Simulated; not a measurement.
# Si (I4_1/amd): a series of runs

Runs on Si. Level: r2SCAN. Tasks: single point, equation of state.

All numbers are computed with an electronic-structure code; they aren't measurements. Logs are shortened: lines on timing, memory, paths and dates and some standing lists are left out, and cuts for length are marked.

**1. Starting point**

It takes space group I4_1/amd (No. 141, tetragonal). The conventional cell has a = 4.743 Å, b = 4.743 Å, c = 2.659 Å, α = 90.00°, β = 90.00°, γ = 90.00°. Si (site symmetry -4m2) has 6 Si at 2.46 to 2.66 Å as nearest neighbours.

This isn't the form of Si at room conditions, which is diamond.

**2. Single point, r2SCAN, 14.05 Å³/atom (volume scaled by 0.94)**

input.yaml

```yaml
crystal:
  lattice:
    - [-2.3229633681, 2.3229633681, 1.3021299107]
    - [2.3229633681, -2.3229633681, 1.3021299107]
    - [2.3229633681, 2.3229633681, -1.3021299107]
  atoms:
    - { symbol: Si, position: [0.5, 0.5, 0.0] }
    - { symbol: Si, position: [0.25, 0.75, 0.5] }
hamiltonian:
  xc: r2scan
  pseudopotentials: { kind: paw }
kpoints:
  mp_grid: { grid: [11, 11, 11] }
scf:
  occupations: { method: fermi_dirac, width: 0.05 }
output:
  forces: true
  stress: true
  eigenvalues: true
  write_density: true
  write_potential: true
  elf: true
  volumetric_format: npy
```

Potentials or basis: built-in PAW.

Launch:

```bash
$ dft run input.yaml --threads 2 --pin off --max-ram 5632MiB --backend cpu --events-out ev --progress --plain --runs-dir out
```

Log:

```text
Warning: RAYON_NUM_THREADS=2 ignored (pool sized by the plan → 2); use --threads N
Engine: dft, x86_64-unknown-linux-gnu
Pseudopotentials: kind: paw
Pseudopotential: Si, paw, valence charge 4, recommended cutoff 500 eV (meta_gga), Si.paw
Functional definition: r2SCAN
  parameter k0 = 0.174
  parameter k1 = 0.065
  parameter a1 = 4.9479
  exchange = r2scan_x(k0 = k0, k1 = k1, a1 = a1)
  correlation = r2scan_c
Crystal: 2 atoms, lattice volume = 28.106 Å³
Basis set: ecut = 500 eV, 737 PW (Γ), exchange–correlation on 108×108×108 points (64 copies of the dense FFT grid, shifted against one another)
Bands: 8, of which v1, the nominal top of the filled ones, is band 4 counted from 1 (3 counted from 0)
Symmetry: 16 space group operations
Space group: I41/amd (ITA 141), of the structure as read, at distance tolerance 3.0e-5 Å
k-points: 126 of 1331
Non-local potential: Si, projectors of the file, l = 0: 2, l = 1: 2, l = 2: 2
PAW form: soft (Blöchl's): semilocal exchange-correlation on the pseudo side does not see the compensation charge
PAW frozen core: Si, regenerated for the run's functional (the file was generated under x = pbe(κ = 0.804, μ = 0.2195149727645171), c = pbe(β = 0.06672455060314922))
PAW one-centre angular grid: Si, 302 points (default); XC on 160 Gauss nodes
Initial density: superposition of atomic densities (neutral atoms: chi_scale 0, normalization atom), corrected by the library's trained network
Initial wavefunctions: pseudopotential atomic-orbital guess
Functional: x = r2scan, c = r2scan; τ floored in thin density (d = 2e-4 eV/Å³)
SCF iter   1: F=—  HF=-1277.142248 eV  |F-HF|=—  |Δ(HF+E_count)|=         —  Δρ=4.52e-3  dr2=3.64e-3  dr2_τ=1.42e-2  ethr=1.77e-3  ⟨swp⟩=5.3  Hψ=8425  notcnv=0
preconditioner: auto → none  [metal: Δε(μ)=0.043 eV  Ē_g=11.343 eV  σ=0.050 eV  W_gap=0.21  n_scr=4 (ndim 8)  ℏωp=19.8 eV  f_vac=0.000  D(μ)=0.79/eV (n_scr^D=4)  sad-step TF]
SCF iter   2: F=—  HF=-1277.191570 eV  |F-HF|=—  |Δ(HF+E_count)|=   4.93e-2  Δρ=3.54e-3  dr2=2.10e-3  dr2_τ=1.06e-5  ethr=4.55e-5  ⟨swp⟩=2.0  Hψ=3015  notcnv=0  defer=10
SCF iter   3: F=—  HF=-1277.193105 eV  |F-HF|=—  |Δ(HF+E_count)|=   1.53e-3  Δρ=4.27e-4  dr2=4.35e-5  dr2_τ=4.87e-6  ethr=2.63e-5  ⟨swp⟩=2.0  Hψ=1994  notcnv=0  defer=10
SCF iter   4: F=—  HF=-1277.193151 eV  |F-HF|=—  |Δ(HF+E_count)|=   4.60e-5  Δρ=2.88e-4  dr2=1.67e-5  dr2_τ=2.50e-7  ethr=5.44e-7  ⟨swp⟩=2.1  Hψ=1512  notcnv=0  defer=10
SCF iter   5: F=—  HF=-1277.193186 eV  |F-HF|=—  |Δ(HF+E_count)|=   3.55e-5  Δρ=3.79e-5  dr2=2.35e-7  dr2_τ=5.88e-9  ethr=2.09e-7  ⟨swp⟩=2.0  Hψ=1505  notcnv=0  defer=10
SCF iter   6: F=-1277.193187 eV  HF=-1277.193187 eV  |F-HF|=3.75e-9  |Δ(HF+E_count)|=   7.46e-7  Δρ=2.40e-6  dr2=7.74e-10  dr2_τ=1.24e-11  ethr=1.25e-9  ⟨swp⟩=9.4  Hψ=7333  notcnv=0
SCF 1 converged in 6 iterations: F = -1277.193187 eV  dr2 = 7.74e-10
SCF converged after 6 iterations
Free energy (F): -1277.193187 eV
Harris-Foulkes:  -1277.193187 eV  (|F-HF|=3.75e-9)
Internal energy: -1277.186505 eV  (E = F + TS)
E sigma→0 (E₀):  -1277.189846 eV
Entropy (-TS):   -0.006681 eV (-3.341 meV/atom)
Fermi energy:    10.834152 eV
--- Per-component energies (eV) ---
  E_band       = 38.199275
  E_kinetic    = 85.696938
  E_local      = 2.219947  (includes V_loc(G=0)·N_el)
  E_nonlocal   = 49.865711
  E_hartree    = 2.091488
  E_xc         = -105.420733
  E_vxc        = -103.443703  (∫ρ·V_xc dr)
  E_paw        = -1038.644489  (= ΣΔE_a)
  E_vpaw       = -4.633625  (= ΣTr[D̂ρ^β])
  E_aug_tail   = 0.000009  (compensation charges beyond the density's cutoff)
  E_vtau       = 4.310957  (kinetic-family band-sum trace: ∫τ·v_τ [+ j·A + Jᵃ·Aᵃ] dr)
  E_ewald      = -272.842510
  E_core_change = -0.152866  (= ΣΔE_core)
  E_smearing   = -0.006681  (= −TS)
  E_closure    = 0.000000  (closes the sum)
  Σ components = -1277.193187   (vs F -1277.193187, Δ=0.00e0)
--- Forces (eV/Å), atoms counted from 1 ---
  atom   1  Si     0.00000000     0.00000000    -0.00000000
  atom   2  Si     0.00000000    -0.00000000     0.00000000
  max |Σ_I F_I| component: 2.08e-17 eV/Å
--- Stress (GPa, compression-positive) ---
       12.327472       0.000000       0.000000
        0.000000      12.327472      -0.000000
        0.000000      -0.000000       8.573157
  P = ⅓ Tr σ = 11.0760 GPa (110.760 kbar)
--- Band table (eV; the first three rows and the last of 126) ---
  k-point 0: bands = ["-4.4563", "7.9993", "7.9993", "9.3778", "12.3539", "18.9516", "21.0834", "21.0834"]
  k-point 1: bands = ["-4.3396", "6.5977", "8.1042", "10.2600", "13.1579", "17.8744", "20.2636", "21.0705"]
  k-point 2: bands = ["-3.9900", "4.6654", "8.4186", "10.9859", "15.1962", "16.1981", "18.8486", "20.7204"]
  k-point 125: bands = ["1.1825", "1.9555", "3.1797", "3.9439", "16.9075", "16.9288", "25.0116", "25.6223"]
```

rho_z.tsv:

```text
# z_ang	rho[e/angstrom^3]
# format = dft-planar-average/11
# lattice	-2.322963368	2.322963368	1.302129911
# lattice	2.322963368	-2.322963368	1.302129911
# lattice	2.322963368	2.322963368	-1.302129911
# sites	2
# site	14	0.000000000	0.000000000	1.302129911
# site	14	2.322963368	0.000000000	0.651064955
0.000000	2.502953e-1
0.130882	2.540672e-1
0.261764	2.645631e-1
0.392646	2.794145e-1
0.523528	2.950982e-1
0.654410	3.079785e-1
[... 19 lines left out ...]
3.272052	2.645631e-1
3.402935	2.540672e-1
```

v_z.tsv:

```text
# z_ang	v_es[eV]	v_tot[eV]
# format = dft-planar-average/11
# xc	r2scan
# density_cutoff_ev	2000
# datasets	Si=:simpson_from_first_knot:soft:shift=0
# lattice	-2.322963368	2.322963368	1.302129911
# lattice	2.322963368	-2.322963368	1.302129911
# lattice	2.322963368	2.322963368	-1.302129911
# sites	2
# site	14	0.000000000	0.000000000	1.302129911
# site	14	2.322963368	0.000000000	0.651064955
0.000000	-1.857888e0	-1.361130e1
0.130882	-1.498008e0	-1.329774e1
0.261764	-4.665061e-1	-1.232347e1
0.392646	1.073049e0	-1.076787e1
0.523528	2.880642e0	-8.988833e0
0.654410	4.618369e0	-7.395350e0
[... 19 lines left out ...]
3.272052	-4.665061e-1	-1.232347e1
3.402935	-1.498008e0	-1.329774e1
```

Run time: 6.7 s. Hardware: 2 threads of Intel Xeon at 2.50GHz (Skylake/Cascade Lake), shared host; peak memory 0.43 GiB.

Results:

| Quantity | Value |
| --- | --- |
| Free energy | -1277.1932 eV |
| Pressure | 11.1 GPa |
| Band gap on the k mesh | none (metal or under the smearing width) |

Caveat: the PAW data sets come from PBE, with cores solved anew for the run's functional, which leaves a small shift of forces and pressure.

**3. Single point, r2SCAN, 14.35 Å³/atom (volume scaled by 0.96)**

Edit input.yaml of step 2 so:

```diff
@@ -2,5 +2,5 @@
   lattice:
-    - [-2.3229633681, 2.3229633681, 1.3021299107]
-    - [2.3229633681, -2.3229633681, 1.3021299107]
-    - [2.3229633681, 2.3229633681, -1.3021299107]
+    - [-2.339322804, 2.339322804, 1.3113001418]
+    - [2.339322804, -2.339322804, 1.3113001418]
+    - [2.339322804, 2.339322804, -1.3113001418]
   atoms:
```

Potentials or basis: built-in PAW.

Launch:

```bash
$ dft run input.yaml --threads 2 --pin off --max-ram 5632MiB --backend cpu --events-out ev --progress --plain --runs-dir out
```

Run time: 7.7 s. Hardware: 2 threads of Intel Xeon at 2.50GHz (Skylake/Cascade Lake), shared host; peak memory 0.43 GiB.

Results (log left out):

```
Free energy            : -1277.2285 eV
Pressure               : 7.9 GPa
Band gap on the k mesh : none (metal or under the smearing width)
```

Caveat: the PAW data sets come from PBE, with cores solved anew for the run's functional, which leaves a small shift of forces and pressure.

**4. Single point, r2SCAN, 14.65 Å³/atom (volume scaled by 0.98)**

input.yaml

```yaml
crystal:
  lattice:
    - [-2.3554565746, 2.3554565746, 1.3203438769]
    - [2.3554565746, -2.3554565746, 1.3203438769]
    - [2.3554565746, 2.3554565746, -1.3203438769]
  atoms:
    - { symbol: Si, position: [0.5, 0.5, 0.0] }
    - { symbol: Si, position: [0.25, 0.75, 0.5] }
hamiltonian:
  xc: r2scan
  pseudopotentials: { kind: paw }
kpoints:
  mp_grid: { grid: [11, 11, 11] }
scf:
  occupations: { method: fermi_dirac, width: 0.05 }
output:
  forces: true
  stress: true
  eigenvalues: true
```

Launch:

```bash
$ dft run input.yaml --threads 2 --pin off --max-ram 5632MiB --backend cpu --events-out ev --progress --plain --runs-dir out
```

It took 6.2 s on 2 threads of Intel Xeon at 2.50GHz (Skylake/Cascade Lake), shared host; peak memory 0.42 GiB.

Results (log left out):

| Property | Result |
| --- | --- |
| Free energy | -1277.2525 eV |
| Pressure | 5.0 GPa |
| Band gap on the k mesh | none (metal or under the smearing width) |

Caveat: the PAW data sets come from PBE, with cores solved anew for the run's functional, which leaves a small shift of forces and pressure.

**5. Single point, r2SCAN, 14.95 Å³/atom**

Edit input.yaml of step 4 so:

```diff
@@ -2,5 +2,5 @@
   lattice:
-    - [-2.3554565746, 2.3554565746, 1.3203438769]
-    - [2.3554565746, -2.3554565746, 1.3203438769]
-    - [2.3554565746, 2.3554565746, -1.3203438769]
+    - [-2.3713723045, 2.3713723045, 1.3292653899]
+    - [2.3713723045, -2.3713723045, 1.3292653899]
+    - [2.3713723045, 2.3713723045, -1.3292653899]
   atoms:
```

Launch:

```bash
$ dft run input.yaml --threads 2 --pin off --max-ram 5632MiB --backend cpu --events-out ev --progress --plain --runs-dir out
```

Run time: 5.9 s. Hardware: 2 threads of Intel Xeon at 2.50GHz (Skylake/Cascade Lake), shared host; peak memory 0.42 GiB.

The run converged. Its results:

| Item | Value |
| --- | --- |
| Free energy | -1277.2664 eV |
| Pressure | 2.4 GPa |
| Band gap on the k mesh | none (metal or under the smearing width) |

Caveat: the PAW data sets come from PBE, with cores solved anew for the run's functional, which leaves a small shift of forces and pressure.

**6. Single point, r2SCAN, 15.25 Å³/atom (volume scaled by 1.02)**

Edit input.yaml of step 5 so:

```diff
@@ -2,5 +2,5 @@
   lattice:
-    - [-2.3713723045, 2.3713723045, 1.3292653899]
-    - [2.3713723045, -2.3713723045, 1.3292653899]
-    - [2.3713723045, 2.3713723045, -1.3292653899]
+    - [-2.3870772145, 2.3870772145, 1.3380687285]
+    - [2.3870772145, -2.3870772145, 1.3380687285]
+    - [2.3870772145, 2.3870772145, -1.3380687285]
   atoms:
```

Potentials or basis: built-in PAW.

Launch:

```bash
$ dft run input.yaml --threads 2 --pin off --max-ram 5632MiB --backend cpu --events-out ev --progress --plain --runs-dir out
```

It took 6.1 s on 2 threads of Intel Xeon at 2.50GHz (Skylake/Cascade Lake), shared host; peak memory 0.43 GiB.

Results (log left out):

```yaml
Free_energy: -1277.2711 eV
Pressure: 0.1 GPa
Band_gap_on_the_k_mesh: none (metal or under the smearing width)
```

Caveat: the PAW data sets come from PBE, with cores solved anew for the run's functional, which leaves a small shift of forces and pressure.

**7. Single point, r2SCAN, 15.55 Å³/atom (volume scaled by 1.04)**

Edit input.yaml of step 6 so:

```diff
@@ -2,5 +2,5 @@
   lattice:
-    - [-2.3870772145, 2.3870772145, 1.3380687285]
-    - [2.3870772145, -2.3870772145, 1.3380687285]
-    - [2.3870772145, 2.3870772145, -1.3380687285]
+    - [-2.4025781503, 2.4025781503, 1.3467577299]
+    - [2.4025781503, -2.4025781503, 1.3467577299]
+    - [2.4025781503, 2.4025781503, -1.3467577299]
   atoms:
```

Launch:

```bash
$ dft run input.yaml --threads 2 --pin off --max-ram 5632MiB --backend cpu --events-out ev --progress --plain --runs-dir out
```

Wall time 6.2 s (2 threads of Intel Xeon at 2.50GHz (Skylake/Cascade Lake), shared host); peak memory 0.43 GiB.

Results (log left out):

| Property | Result |
| --- | --- |
| Free energy | -1277.2676 eV |
| Pressure | -2.0 GPa |
| Band gap on the k mesh | none (metal or under the smearing width) |

Caveat: the PAW data sets come from PBE, with cores solved anew for the run's functional, which leaves a small shift of forces and pressure.

**8. Single point, r2SCAN, 15.85 Å³/atom (volume scaled by 1.06)**

Edit input.yaml of step 7 so:

```diff
@@ -2,5 +2,5 @@
   lattice:
-    - [-2.4025781503, 2.4025781503, 1.3467577299]
-    - [2.4025781503, -2.4025781503, 1.3467577299]
-    - [2.4025781503, 2.4025781503, -1.3467577299]
+    - [-2.4178816084, 2.4178816084, 1.3553360359]
+    - [2.4178816084, -2.4178816084, 1.3553360359]
+    - [2.4178816084, 2.4178816084, -1.3553360359]
   atoms:
```

Launch:

```bash
$ dft run input.yaml --threads 2 --pin off --max-ram 5632MiB --backend cpu --events-out ev --progress --plain --runs-dir out
```

Run time: 6 s. Hardware: 2 threads of Intel Xeon at 2.50GHz (Skylake/Cascade Lake), shared host; peak memory 0.42 GiB.

It converged, with:

```yaml
Free_energy: -1277.2568 eV
Pressure: -3.8 GPa
Band_gap_on_the_k_mesh: none (metal or under the smearing width)
```

Caveat: the PAW data sets come from PBE, with cores solved anew for the run's functional, which leaves a small shift of forces and pressure.

**9. Equation of state, r2SCAN**

Potentials or basis: built-in PAW.

This step only gathers the single runs of the series.

What came out:

```yaml
Equilibrium_volume: 15.27 Å³/atom
Bulk_modulus_at_fixed_shape_and_positions: 111 GPa
Pressure_derivative_of_the_bulk_modulus: 4.4
```

Energy against volume, from the lowest point:
| volume (Å³/atom) | energy (meV/atom) |
| --- | --- |
| 14.053 | 38.96 |
| 14.352 | 21.31 |
| 14.651 | 9.29 |
| 14.950 | 2.36 |
| 15.249 | 0.00 |
| 15.548 | 1.74 |
| 15.847 | 7.17 |

Caveat: the cell was scaled at fixed shape and fractional positions, which overstates the stiffness of a crystal with free parameters, most of all of layers and chains; the PAW data sets were made with another functional, which shifts forces and pressure a little.
